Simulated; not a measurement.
## How much do the gradients of TiGe2 depend on the method?

Cell: a structure deposited in the COD, its atoms then relaxed with PBE in this cell.

```cif
data_TiGe2
_symmetry_space_group_name_H-M 'Fddd:1'
_symmetry_Int_Tables_number 70
_cell_length_a 5.0300
_cell_length_b 8.5940
_cell_length_c 8.8640
_cell_angle_alpha 90.000
_cell_angle_beta 90.000
_cell_angle_gamma 90.000
loop_
_atom_site_label
_atom_site_type_symbol
_atom_site_symmetry_multiplicity
_atom_site_Wyckoff_symbol
_atom_site_fract_x
_atom_site_fract_y
_atom_site_fract_z
Ti Ti 8 a 0.0000 0.0000 0.0000
Ge Ge 16 g 0.5000 0.5000 0.6700
```

One atom of each set is listed; the run and its k-mesh use a cell of 6 atoms with edges of 6.17, 5.10, 4.98 Å.

First run. All values are calculated (DFT, PBE, plane waves and PAW, scalar-relativistic, 420 eV cutoff, Γ-centred 12×12×12 k-points, Fermi–Dirac smearing 0.05 eV), not measured.

```json
{"site": "Ti", "V_zz (10²¹ V/m²)": "-3.33", "η": "0.66"}
{"site": "Ge", "V_zz (10²¹ V/m²)": "-11.97", "η": "0.26"}
```

Second run. The same atoms and settings, except that the functional is PBEsol.

(1) Given the first result, estimate the second.

## Answers

(1) 

```
site    V_zz     η  change of V_zz
  Ti   -3.25  0.66           +0.08
  Ge  -11.92  0.25           +0.05
```

The largest change of V_zz is on Ti, from -3.33 to -3.25. In per cent, |V_zz| changes by -2 on Ti, 0 on Ge (all sites that start above 2).

The run finds no gap above 0.1 eV (a metal, or nearly one), so the gradients can move by 10 % or more with the k-mesh.
For the first run: At this cell the PBE pressure is 2.9 GPa (principal stresses up to 8 GPa in size), so it isn't the equilibrium cell of PBE.
For the second run: At this cell the PBEsol pressure is -2.0 GPa (principal stresses up to 8 GPa in size), so it isn't the equilibrium cell of PBEsol.

Of two timed runs behind this (inputs of 6 atoms), the shorter needed 89 s of wall time and the longer 2.2 min, on one thread of Intel Xeon Platinum 8488C (Sapphire Rapids). Launch command: `dft run input.yaml --threads 1 --pin off --max-ram 3072MiB --backend cpu --events-out ev --progress --plain --runs-dir out`. The hosts were shared, so the times are rough. The program was a development build.
